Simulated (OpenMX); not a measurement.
# AlPt (P1) in OpenMX: convergence with criterion

Aim: find how far criterion must go before the results for AlPt settle, at PBE. This setting moves, with any that are tied to it; all else stays.

All numbers are computed with OpenMX 3.8.5; they aren't measurements. Logs are shortened: lines on timing, memory, paths and dates and some standing lists are left out, and cuts for length are marked.

## Step 1: The cell of the first run

The typed cell holds 2 atoms: a = 3.092 Å, b = 3.092 Å, c = 3.092 Å, α = 90.00°, β = 90.00°, γ = 90.00°.

The cell comes from a database or a generator and needn't be the stable form of this composition.

The cell isn't the ideal one: atoms moved at random, drawn with an rms of 0.1 Å.

## Step 2: With criterion 1.0e-3

AlPt.dat

```
System.CurrrentDirectory             ./
System.Name                          AlPt
DATA.PATH                            ./DFT_DATA13
level.of.stdout                      1
level.of.fileout                     0
Species.Number                       2
<Definition.of.Atomic.Species
  Pt  Pt7.0-s3p2d2           Pt_PBE13
  Al  Al7.0-s2p1d1           Al_PBE13
Definition.of.Atomic.Species>

Atoms.Number                         2
Atoms.SpeciesAndCoordinates.Unit     FRAC
<Atoms.SpeciesAndCoordinates
    1  Pt    0.5224930000    0.5189030000    0.4878900000   8.000  8.000
    2  Al   -0.0006750000   -0.0090540000   -0.0094150000   1.500  1.500
Atoms.SpeciesAndCoordinates>

Atoms.UnitVectors.Unit               Ang
<Atoms.UnitVectors
     3.0915460000    0.0000000000    0.0000000000
     0.0000000000    3.0915460000    0.0000000000
     0.0000000000    0.0000000000    3.0915460000
Atoms.UnitVectors>

scf.XcType                           GGA-PBE
scf.SpinPolarization                 off
scf.ElectronicTemperature            580.226
scf.energycutoff                     400.0
scf.maxIter                          100
scf.EigenvalueSolver                 band
scf.Kgrid                            7 7 7
scf.Mixing.Type                      rmm-diisk
scf.Init.Mixing.Weight               0.05
scf.Min.Mixing.Weight                0.001
scf.Max.Mixing.Weight                0.3
scf.Mixing.History                   25
scf.Mixing.StartPulay                8
scf.criterion                        1.0e-3
scf.stress.tensor                    on
MD.Type                              nomd
```

Potentials or basis: OpenMX 2013 PBE set, Pt7.0-s3p2d2, Al7.0-s2p1d1, grid cutoff 400 Ry.

Launch:

```bash
$ openmx AlPt.dat -nt 1 > AlPt.std
```

AlPt.out:

```text
Required cutoff energy (Ryd) for 3D-grids = 400.0000
      Used cutoff energy (Ryd) for 3D-grids = 374.7621, 374.7621, 374.7621
  Num. of grids of a-, b-, and c-axes = 36, 36, 36

  Num.Grid1.    36
  Num.Grid2.    36
  Num.Grid3.    36

  Cell_Volume =    199.399307611418 (Bohr^3)
  GridVol     =      0.004273819179 (Bohr^3)
  Cell vectors (bohr) of the grid cell (gtv)
    gtv_a =  0.162282633919,  0.000000000000,  0.000000000000
    gtv_b =  0.000000000000,  0.162282633919,  0.000000000000
    gtv_c =  0.000000000000,  0.000000000000,  0.162282633919
    |gtv_a| =  0.162282633919
    |gtv_b| =  0.162282633919
    |gtv_c| =  0.162282633919

***********************************************************

***********************************************************
                  SCF history at MD= 1
***********************************************************

   SCF=   1  NormRD=  1.000000000000  Uele= -16.448338665499
   SCF=   2  NormRD=  0.901990769191  Uele= -16.525204875491
   SCF=   3  NormRD=  0.432467632258  Uele= -16.853226430038
   SCF=   4  NormRD=  0.268560536568  Uele= -16.945159294257
   SCF=   5  NormRD=  0.183803794679  Uele= -16.966345729989
   SCF=   6  NormRD=  0.127665316170  Uele= -16.974676060902
   SCF=   7  NormRD=  0.089029346881  Uele= -16.979383027893
   SCF=   8  NormRD=  0.062208463982  Uele= -16.982421016579
   SCF=   9  NormRD=  0.002224927678  Uele= -16.988975086136
   SCF=  10  NormRD=  0.000103589012  Uele= -16.988898286252

[... 144 lines left out ...]
  px          0    0.998991542  0.998991542   1.997983083   0.000000000
  py          0    0.998981109  0.998981109   1.997962217   0.000000000
  pz          0    0.998981122  0.998981122   1.997962244   0.000000000
   sum over m      2.996953772  2.996953772   5.993907545   0.000000000
  px          1    0.094062976  0.094062976   0.188125952   0.000000000
  py          1    0.094047195  0.094047195   0.188094390   0.000000000
  pz          1    0.094078508  0.094078508   0.188157017   0.000000000
   sum over m      0.282188679  0.282188679   0.564377359   0.000000000
   sum over m+mul  3.279142452  3.279142452   6.558284903   0.000000000
  d3z^2-r^2   0    0.869959236  0.869959236   1.739918471   0.000000000
  dx^2-y^2    0    0.869848632  0.869848632   1.739697264   0.000000000
  dxy         0    0.861549239  0.861549239   1.723098479   0.000000000
  dxz         0    0.860847264  0.860847264   1.721694527   0.000000000
  dyz         0    0.861069277  0.861069277   1.722138555   0.000000000
   sum over m      4.323273648  4.323273648   8.646547296   0.000000000
  d3z^2-r^2   1    0.016380640  0.016380640   0.032761280   0.000000000
  dx^2-y^2    1    0.016498665  0.016498665   0.032997331   0.000000000
  dxy         1    0.007252853  0.007252853   0.014505706   0.000000000
  dxz         1    0.007029598  0.007029598   0.014059197   0.000000000
  dyz         1    0.007099605  0.007099605   0.014199209   0.000000000
   sum over m      0.054261361  0.054261361   0.108522722   0.000000000
   sum over m+mul  4.377535009  4.377535009   8.755070017   0.000000000

    2   Al          Up spin      Down spin     Sum           Diff
            multiple
  s           0    0.439795054  0.439795054   0.879590107   0.000000000
   sum over m      0.439795054  0.439795054   0.879590107   0.000000000
  s           1    0.009283727  0.009283727   0.018567454   0.000000000
   sum over m      0.009283727  0.009283727   0.018567454   0.000000000
   sum over m+mul  0.449078781  0.449078781   0.898157561   0.000000000
  px          0    0.302671191  0.302671191   0.605342381   0.000000000
  py          0    0.302363209  0.302363209   0.604726419   0.000000000
  pz          0    0.303373624  0.303373624   0.606747248   0.000000000
   sum over m      0.908408024  0.908408024   1.816816048   0.000000000
   sum over m+mul  0.908408024  0.908408024   1.816816048   0.000000000
  d3z^2-r^2   0    0.037636736  0.037636736   0.075273473   0.000000000
  dx^2-y^2    0    0.037551730  0.037551730   0.075103460   0.000000000
  dxy         0    0.056998121  0.056998121   0.113996241   0.000000000
  dxz         0    0.057227563  0.057227563   0.114455125   0.000000000
  dyz         0    0.057155741  0.057155741   0.114311482   0.000000000
   sum over m      0.246569891  0.246569891   0.493139782   0.000000000
   sum over m+mul  0.246569891  0.246569891   0.493139782   0.000000000

***********************************************************
       xyz-coordinates (Ang) and forces (Hartree/Bohr)
***********************************************************

<coordinates.forces
  2
    1    Pt     1.61531   1.60421   1.50833  -0.006923552519 -0.008187737105  0.000859734913
    2    Al     3.08946   3.06356   3.06244   0.006785854769  0.008129281851 -0.000802752637
coordinates.forces>

***********************************************************
       Fractional coordinates of the final structure
***********************************************************

     1     Pt     0.52249300000000   0.51890300000000   0.48789000000000
     2     Al     0.99932500000000   0.99094600000000   0.99058500000000
```

It took 2.4 min on 1 thread of Intel Xeon Platinum 8259CL at 2.50GHz (Skylake/Cascade Lake), shared host; peak memory 0.66 GiB.

What came out:

```
Free energy            : -2556.1813 eV
Pressure               : 2.3 GPa
Largest force          : 0.553 eV/Å
Band gap on the k mesh : none (metal or under the smearing width)
```

## Step 3: With criterion 1.0e-4

AlPt.dat: that of step 2 with these lines changed.

```diff
@@ -38,3 +38,3 @@
 scf.Mixing.StartPulay                8
-scf.criterion                        1.0e-3
+scf.criterion                        1.0e-4
 scf.stress.tensor                    on
```

Potentials or basis: OpenMX 2013 PBE set, Pt7.0-s3p2d2, Al7.0-s2p1d1, grid cutoff 400 Ry.

Launch:

```bash
$ openmx AlPt.dat -nt 1 > AlPt.std
```

Run time: 2.4 min. Hardware: 1 thread of Intel Xeon Platinum 8259CL at 2.50GHz (Skylake/Cascade Lake), shared host; peak memory 0.66 GiB.

Results:

```yaml
Free_energy: -2556.1813 eV
Pressure: 2.3 GPa
Largest_force: 0.553 eV/Å
Band_gap_on_the_k_mesh: none (metal or under the smearing width)
```

## Step 4: With criterion 1.0e-5

AlPt.dat: that of step 3 with these lines changed.

```diff
@@ -38,3 +38,3 @@
 scf.Mixing.StartPulay                8
-scf.criterion                        1.0e-4
+scf.criterion                        1.0e-5
 scf.stress.tensor                    on
```

Launch:

```bash
$ openmx AlPt.dat -nt 1 > AlPt.std
```

Wall time 2.6 min (1 thread of Intel Xeon Platinum 8259CL at 2.50GHz (Skylake/Cascade Lake), shared host); peak memory 0.66 GiB.

Results:

- Free energy: -2556.1813 eV
- Pressure: 2.3 GPa
- Largest force: 0.554 eV/Å
- Band gap on the k mesh: none (metal or under the smearing width)

## Step 5: With criterion 1.0e-6

AlPt.dat: that of step 4 with these lines changed.

```diff
@@ -38,3 +38,3 @@
 scf.Mixing.StartPulay                8
-scf.criterion                        1.0e-5
+scf.criterion                        1.0e-6
 scf.stress.tensor                    on
```

Launch:

```bash
$ openmx AlPt.dat -nt 1 > AlPt.std
```

Wall time 2.7 min (1 thread of Intel Xeon Platinum 8259CL at 2.50GHz (Skylake/Cascade Lake), shared host); peak memory 0.66 GiB.

Results:

* Free energy: -2556.1813 eV
* Pressure: 2.3 GPa
* Largest force: 0.554 eV/Å
* Band gap on the k mesh: none (metal or under the smearing width)

## Step 6: With criterion 1.0e-7

AlPt.dat: that of step 5 with these lines changed.

```diff
@@ -38,3 +38,3 @@
 scf.Mixing.StartPulay                8
-scf.criterion                        1.0e-6
+scf.criterion                        1.0e-7
 scf.stress.tensor                    on
```

Potentials or basis: OpenMX 2013 PBE set, Pt7.0-s3p2d2, Al7.0-s2p1d1, grid cutoff 400 Ry.

Launch:

```bash
$ openmx AlPt.dat -nt 1 > AlPt.std
```

Wall time 2.7 min (1 thread of Intel Xeon Platinum 8259CL at 2.50GHz (Skylake/Cascade Lake), shared host); peak memory 0.66 GiB.

What came out:

```yaml
Free_energy: -2556.1813 eV
Pressure: 2.3 GPa
Largest_force: 0.554 eV/Å
Band_gap_on_the_k_mesh: none (metal or under the smearing width)
```

## Step 7: With criterion 1.0e-8

AlPt.dat: that of step 6 with these lines changed.

```diff
@@ -38,3 +38,3 @@
 scf.Mixing.StartPulay                8
-scf.criterion                        1.0e-7
+scf.criterion                        1.0e-8
 scf.stress.tensor                    on
```

Launch:

```bash
$ openmx AlPt.dat -nt 1 > AlPt.std
```

Run time: 2.8 min. Hardware: 1 thread of Intel Xeon Platinum 8259CL at 2.50GHz (Skylake/Cascade Lake), shared host; peak memory 0.66 GiB.

What came out:

* Free energy: -2556.1813 eV
* Pressure: 2.3 GPa
* Largest force: 0.554 eV/Å
* Band gap on the k mesh: none (metal or under the smearing width)

## Step 8: With criterion 1.0e-9

AlPt.dat: that of step 7 with these lines changed.

```diff
@@ -38,3 +38,3 @@
 scf.Mixing.StartPulay                8
-scf.criterion                        1.0e-8
+scf.criterion                        1.0e-9
 scf.stress.tensor                    on
```

Launch:

```bash
$ openmx AlPt.dat -nt 1 > AlPt.std
```

It took 2.8 min on 1 thread of Intel Xeon Platinum 8259CL at 2.50GHz (Skylake/Cascade Lake), shared host; peak memory 0.66 GiB.

Results:

```yaml
Free_energy: -2556.1813 eV
Pressure: 2.3 GPa
Largest_force: 0.554 eV/Å
Band_gap_on_the_k_mesh: none (metal or under the smearing width)
```

## Step 9: With criterion 1.0e-10

AlPt.dat: that of step 8 with these lines changed.

```diff
@@ -38,3 +38,3 @@
 scf.Mixing.StartPulay                8
-scf.criterion                        1.0e-9
+scf.criterion                        1.0e-10
 scf.stress.tensor                    on
```

Potentials or basis: OpenMX 2013 PBE set, Pt7.0-s3p2d2, Al7.0-s2p1d1, grid cutoff 400 Ry.

Launch:

```bash
$ openmx AlPt.dat -nt 1 > AlPt.std
```

Run time: 2.9 min. Hardware: 1 thread of Intel Xeon Platinum 8259CL at 2.50GHz (Skylake/Cascade Lake), shared host; peak memory 0.66 GiB.

Results (log left out):

| Item | Value |
| --- | --- |
| Free energy | -2556.1813 eV |
| Pressure | 2.3 GPa |
| Largest force | 0.554 eV/Å |
| Band gap on the k mesh | none (metal or under the smearing width) |

## Step 10: Result

```csv
criterion,"energy less the tightest run, at zero smearing (meV/atom)",SCF cycles,CPU time (s),peak memory (GiB)
1.0e-3,0.00,10,140,0.66
1.0e-4,0.00,10,140,0.66
1.0e-5,0.00,14,160,0.66
1.0e-6,0.00,15,160,0.66
1.0e-7,0.00,15,160,0.66
1.0e-8,0.00,17,170,0.66
1.0e-9,0.00,17,170,0.66
1.0e-10,0.00,19,170,0.66
```

Against the tightest run, the energy stays within 1 meV/atom from 1.0e-3 on. The tightest run that finished is the yardstick and may itself not be fully converged.

Caveats: the basis of atomic orbitals isn't converged, which shifts pressures, moduli and gaps.
